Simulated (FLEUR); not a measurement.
# MnAu under changes of volume

One of the cells (16.827 Å³/atom); the others are scaled copies at fixed shape and fractional positions:

```
Au Mn
1.0
     3.18872    0.00000    0.00000
     0.00000    3.18872    0.00000
     0.00000    0.00000    3.30986
Au Mn
1 1
Direct
  0.00000 0.00000 0.00000
  0.50000 0.50000 0.50000
```

The cell comes from a database or a generator and needn't be the stable form of this composition.

| Quantity | Value |
| --- | --- |
| Program | FLEUR MaX-R8.1 (later development tree) |
| Functional | SCAN |
| Potentials or basis | all-electron |
| Basis | FLAPW |
| Kmax | 4.14 1/bohr |
| k mesh | 8 × 8 × 8 |
| Occupations | fermi-dirac, width 0.05 eV |
| Spin | collinear spin, ferromagnetic start |
| Starting moments | [0.0, 4.001] μB |

| volume (Å³/atom) | energy over the lowest point (meV/atom) | moment (μB per cell) |
| --- | --- | --- |
| 15.818 | 4.25 | 4.28 |
| 16.154 | 0.00 | 4.29 |
| 16.827 | 9.82 | 4.32 |
| 17.500 | ? | ? |
| 17.837 | 58.04 | 4.39 |

Question: What does the run at 17.500 Å³/atom give?

Answer: Energy over the lowest point 38.31 meV/atom; moment 4.36 μB per cell.

Worked out: A Birch-Murnaghan fit of order 2 (a polynomial in V^(-2/3)) to the other rows has its minimum at 16.20 Å³/atom with B0 = V·E''(V) = 131 GPa at fixed shape and positions, which overstates the stiffness. It gives 37.92 meV/atom at 17.500 Å³/atom, against the run's 38.31. A parabola through the other rows of the moment, of slope 0.0742 μB per Å³/atom there, gives 4.36 μB, against the run's 4.36.

Energies are extrapolated to zero smearing.

Caveats: the meta-GGA is that of a development version, with a GGA for the radial functions and cores and without core tails.

Time and hardware: 5 timed runs behind this (SCAN equation of state; inputs of 2 atoms) took 3.2 to 3.6 min of wall time each (median 3.4 min), on one thread of Arm Neoverse V1. Launch command: `inpgen -f crystal.txt -profile fastHighL; fleur_MPI`. The hosts were shared, so the times are rough.
